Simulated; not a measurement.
TiPbO3 on a mismatched substrate

Theory: DFT PBE, scalar-relativistic, plane waves, PAW. Settings: 420 eV cutoff, 8×8×8 k-mesh, Gaussian smearing of 0.02 eV, no spin polarisation.

The relaxed crystal:

```
CELL_PARAMETERS angstrom
3.96652 0.00000 0.00000
0.00000 3.96652 0.00000
0.00000 0.00000 3.96652
ATOMIC_POSITIONS crystal
Ti 0.50000 0.50000 0.50000
Pb 0.00000 0.00000 0.00000
O 0.50000 0.00000 0.50000
O 0.50000 0.50000 0.00000
O 0.00000 0.50000 0.50000
```

The a-b plane is strained alike in both directions, as on a substrate, while c and the atoms relax within the symmetry that the strain leaves. Stress is positive in compression; energies are free energies at the smearing used, per atom.

Spin–orbit coupling is left out, which can shift energies with elements as heavy as these.

| strain (%) | c (Å) | σ in plane (GPa) | ΔE (meV/atom) |
| --- | --- | --- | --- |
| -4.5 | 4.1428 | 17.34 | 55.66 |
| -3.0 | 4.0785 | 10.58 | 23.35 |
| -1.5 | 4.0195 | 4.87 | 5.51 |
| +0.0 | 3.9665 | 0.00 | 0.00 |
| +1.5 | 3.9194 | -4.20 | 5.03 |
| +3.0 | 3.8782 | -7.85 | 19.28 |
| +4.5 | 3.8424 | -11.04 | 41.66 |

Q: Get the biaxial modulus twice, from the stresses and from the energies of the innermost pair.

A: From stress: M = −Δσ/Δε = (4.87 − (-4.20)) / 0.030 = 302 GPa. Two in-plane directions each store σε/2, so the energy density is Mε²: M = (mean ΔE)/(V ε²) = 5.27 meV / (12.481 Å³ × 0.015²) × 0.16022 GPa Å³/meV = 301 GPa. The two agree.

Q: How well does Mε², with M from the stresses, predict the outermost points?

A: 47.7 meV predicted against 55.7 computed at -4.5 %; 47.7 meV predicted against 41.7 computed at +4.5 %. Compression costs more than stretching, the usual sign of bonds that stiffen as they shorten.

Q: How does c respond, and up to what thickness can a film with 1 % or 2 % misfit stay coherent on a thick substrate?

A: c answers with ε_c = −0.84 ε. In an isotropic solid that ratio is 2ν/(1 − ν), so ν = r/(2 + r) = 0.30. A film of thickness h stores Mε²h per area, 30.2 mJ/m² per nm at 1 %. The Matthews–Blakeslee balance for pure edge misfit dislocations, h = b/(8πf(1 + ν)) × (ln(h/b) + 1), with b taken as the in-plane vector a = 3.97 Å, solved by iteration, gives 4.0 nm at f = 1 % and 1.4 nm at 2 %. This is an isotropic estimate in which the moduli cancel; the real Burgers vector, glide system, anisotropy and slow kinetics can shift it by a factor of a few, mostly upward.

Symmetry holds off the tilts and polar distortions that many cubic perovskites undergo.

Cost: 14 of the runs behind this (inputs of 5 atoms) took 1.7 to 46 s of wall time each (median 11 s), on one thread of Arm Neoverse V2 or Intel Xeon 6975P-C (Granite Rapids). For example: PBE single point, 1.7 s; PBE cell relaxation (6 runs), 40 to 46 s each. Launch command: `dft run input.yaml --threads 1 --pin off --max-ram 2560MiB --backend cpu --events-out ev --progress --plain --runs-dir out`. The times give a sense of scale, and aren't a controlled comparison. The hosts were shared, and the program was a development build.
